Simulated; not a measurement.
Set up this calculation, as the native input.

- Task: single point
- Functional: PBE
- Potentials or basis: built-in PAW
- Cutoff: 420 eV (not typed: the program's choice for these potentials)
- k mesh: 10 × 10 × 5
- Occupations: fermi-dirac, width 0.05 eV
- Spin: collinear spin, ferromagnetic start
- Starting moments: [3.0, 0.0, 0.0] μB

The system is FeSi2 (Linzhiite).

```
CELL_PARAMETERS angstrom
2.68400 0.00000 0.00000
0.00000 2.68400 0.00000
0.00000 0.00000 5.12800
ATOMIC_POSITIONS crystal
Fe 0.00000 0.00000 0.00000
Si 0.50000 0.50000 0.73000
Si 0.50000 0.50000 0.27000
```

These files were run (other wordings do the same):

input.yaml

```yaml
crystal:
  lattice:
    - [2.684, 0.0, 0.0]
    - [0.0, 2.684, 0.0]
    - [0.0, 0.0, 5.128]
  atoms:
    - { symbol: Fe, position: [0.0, 0.0, 0.0], spin: 3.0 }
    - { symbol: Si, position: [0.5, 0.5, 0.73] }
    - { symbol: Si, position: [0.5, 0.5, 0.27] }
hamiltonian:
  xc: pbe
  pseudopotentials: { kind: paw }
magnetization:
  spin_polarized: true
kpoints:
  mp_grid: { grid: [10, 10, 5] }
scf:
  occupations: { method: fermi_dirac, width: 0.05 }
output:
  forces: true
  stress: true
  eigenvalues: true
  write_density: true
  write_potential: true
  elf: true
  volumetric_format: npy
```

Potentials or basis: built-in PAW.

Command:

```sh
$ dft run input.yaml --threads 2 --pin off --max-ram 5120MiB --backend cpu --events-out ev --progress --plain --runs-dir out
```

Results of the run:

The pressure is 3.6 GPa. The largest force is 0.462 eV/Å. The band gap on the k mesh is none (metal or under the smearing width) and the net moment is 0.09 μB per cell. The absolute moment is 0.12 μB per cell and the site moments are Fe +0.10; Si -0.00 μB.

Caveat: the starting moments weren't kept.

Run time: 5.8 s on 2 threads of Arm Neoverse V1, on a shared host, peak memory 0.36 GiB.
